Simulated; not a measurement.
## Strain and the gap of RbLuS2 (R-3m)

RbLuS2 (from a published structure), relaxed with r2SCAN in a plane-wave code. The symmetry is R-3m (No. 166, trigonal); a = 3.977 Å, c = 22.907 Å in the conventional setting, 26.15 Å³ an atom. Rb has 6 S at 3.30 Å; Lu has 6 S at 2.71 Å; S has 3 Lu at 2.71 Å and 3 Rb at 3.30 Å.

The axes x, y and z are those of this cell:
```
Rb Lu S
1.0
     1.98843    1.14802    7.63583
    -1.98843    1.14802    7.63583
     0.00000   -2.29604    7.63583
Rb Lu S
1 1 2
Direct
  0.00000 0.00000 0.00000
  0.50000 0.50000 0.50000
  0.22973 0.22973 0.22973
  0.77027 0.77027 0.77027
```

Unstrained: PBE gives an indirect gap of 2.288 eV, from Γ to F; the least direct gap is 3.084 eV at k = (1/4, -3/8, -3/8). With r2SCAN the valence top lies at Γ and the conduction bottom at F, 2.674 eV higher; the smallest vertical gap, at k = (1/4, -3/8, -3/8), is 3.487 eV. The HSE06 gap is indirect, 3.277 eV (Γ to F), below the direct gap of 4.135 eV at k = (1/3, 1/3, -1/3). Meshes: PBE 8×8×8, r2SCAN 8×8×8, HSE06 6×6×6. Strains are changes of length per length. After each strain the atoms were relaxed again with r2SCAN in this cell and within any symmetry left, so distortions that break it or need a larger cell weren't tested; points keep the names that they have in the unstrained zone. Computed at 0 K without zero-point motion; spin polarisation is off.

Changes of the least gap in eV (an overlap counts as a negative gap):

| strain | volume change (%) | space group | PBE | r2SCAN | HSE06 | energy rise, r2SCAN (meV/atom) |
| --- | --- | --- | --- | --- | --- | --- |
| uniaxial -5.21 % along z | -5.2 | R-3m | -0.029 | -0.032 | -0.026 | 22.0 |
| uniaxial -5.91 % along y | -5.9 | C2/m | -0.421 | -0.440 | -0.441 | 29.8 |
| isotropic -4.95 % on every length | -14.1 | R-3m | -0.484 | -0.496 | -0.500 | 104.0 |
| uniaxial -3.24 % along x | -3.2 | C2/m | -0.217 | -0.225 | -0.227 | 8.6 |

Uniaxial -5.21 % along z, other directions held. HSE06: the gap goes from 3.277 to 3.251 eV (-0.026 eV); with r2SCAN the top three valence levels at Γ, grouped 2+1 from the top over 276 meV, become 2+1 over 64 meV. Stress change with r2SCAN, compression positive: xx +1.82, yy +1.82, zz +5.33 GPa.

Uniaxial -5.91 % along y, other directions held. HSE06: the gap goes from 3.277 to 2.836 eV (-0.441 eV); the F points, equivalent before, split by 44 meV, and the conduction bottom lies at those like (1/2, 1/2, 0); with r2SCAN the top three valence levels at Γ, grouped 2+1 from the top over 276 meV, become 1+1+1 over 576 meV. Stress change with r2SCAN, compression positive: xx +1.81, yy +6.53, zz +1.96, yz -1.01 GPa.

Isotropic -4.95 % on every length. HSE06: the gap goes from 3.277 to 2.777 eV (-0.500 eV); with r2SCAN the top three valence levels at Γ, grouped 2+1 from the top over 276 meV, become 2+1 over 318 meV. Stress change with r2SCAN, compression positive: xx +10.22, yy +10.22, zz +10.75 GPa. For HSE06, dE_g/d ln V = 3.3 eV over this step.

Uniaxial -3.24 % along x, other directions held. HSE06: the gap goes from 3.277 to 3.051 eV (-0.227 eV); with r2SCAN the top three valence levels at Γ, grouped 2+1 from the top over 276 meV, become 1+1+1 over 443 meV. Stress change with r2SCAN, compression positive: xx +3.42, yy +0.86, zz +0.96, yz +0.41 GPa.

The runs are scalar-relativistic, without spin-orbit coupling.

Where an edge lies off the special points, it is a point of the mesh or the k point where a search put PBE's edge or least direct gap, reused for the other functionals, whose own edges may lie a little apart.

Coordinates of k points refer to the reciprocal vectors of the primitive cell of the runs.

The splittings at Γ are without spin-orbit coupling, which regroups them where it is of like size.

Wall times with 4 atoms in the input: PBE single point (5 runs), 3.2 to 8 s each; r2SCAN single point (5 runs), 5.7 to 15 s each; HSE06 single point (5 runs), 2.6 to 4.2 min each. They ran on 4 threads of Arm Neoverse V2. Launch command: `dft run input.yaml --threads 4 --pin off --max-ram 4608MiB --backend cpu --events-out ev --progress --plain --runs-dir out`. This isn't a like-for-like benchmark. The hosts were shared, and the program was a development build.
